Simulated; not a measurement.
## From band curvature to drive current

Plane-wave DFT, PBE, scalar-relativistic PAW potentials, cutoff 420 eV, no spin-orbit coupling; no spin polarisation. Relaxed crystals whose conduction band edge is a single valley at Γ; masses by central differences along the Cartesian axes of the standard setting.

| crystal | gap (eV) | gap kind | m_x | m_y | m_z (mₑ) |
| --- | --- | --- | --- | --- | --- |
| ZnS (F-43m) | 2.02 | direct | 0.168 | 0.168 | 0.168 |
| CdS (P6_3mc) | 1.11 | direct | 0.128 | 0.128 | 0.119 |
| AlN (P6_3mc) | 4.03 | direct | 0.296 | 0.296 | 0.282 |
| TiO₂ (P4_2/mnm) | 1.86 | direct | 1.16 | 1.16 | 0.577 |

**Question.** Take a film 3 nm thick, normal along z, current along x, at 300 K. Work out the injection velocity, the density-of-states capacitance and the confinement shift.

**Answer.** For a non-degenerate gas v_T = √(2k_BT/πm_x) = 5.38×10⁶ cm/s ÷ √(m_x/mₑ); one valley with both spins has C_Q = e²√(m_x m_y)/πħ² = 66.9 μF/cm² × √(m_x m_y)/mₑ; hard walls lift the first subband by ħ²π²/(2m_z t²) = 376 meV nm² ÷ (t² m_z/mₑ).
| crystal | v_T (10⁷ cm/s) | C_Q (μF/cm²) | shift (meV) |
| --- | --- | --- | --- |
| ZnS (F-43m) | 1.31 | 11.2 | 249 |
| CdS (P6_3mc) | 1.50 | 8.6 | 351 |
| AlN (P6_3mc) | 0.99 | 19.8 | 148 |
| TiO₂ (P4_2/mnm) | 0.50 | 77.6 | 72 |

**Question.** With a gate oxide of 1 nm equivalent thickness (3.45 μF/cm²), which gives the most current per gate overdrive in the ballistic limit?

**Answer.** The gate capacitance is the series value C_G = 1/(1/C_ox + 1/C_Q), and the current goes as C_G v_T: CdS (P6_3mc) 1.00, ZnS (F-43m) 0.94, AlN (P6_3mc) 0.79, TiO₂ (P4_2/mnm) 0.45 (relative). For an isotropic mass C_G v_T peaks where C_Q = C_ox, at about 0.05 mₑ. This measure doesn't part those within 10 % of the top value: CdS (P6_3mc), ZnS (F-43m). C_Q is the degenerate value and v_T the non-degenerate one; at high drain bias only forward-going states fill, which halves C_Q, while degeneracy raises the velocity, so values within about 10 % of each other aren't ranked. Scattering and the charge centroid are left out, and so are side valleys, which confinement lifts less and can make the lowest. Members with gaps over 3 eV here are hard to dope and contact. In oxides whose conduction band is of d states, electrons tend to self-trap as polarons, and the band mass says little. Semilocal functionals give gaps too small and so, as a rule, masses too light.

Cost: about 4 core-minutes for the runs cited, on Arm Neoverse V1, Arm Neoverse V2 (shared hosts).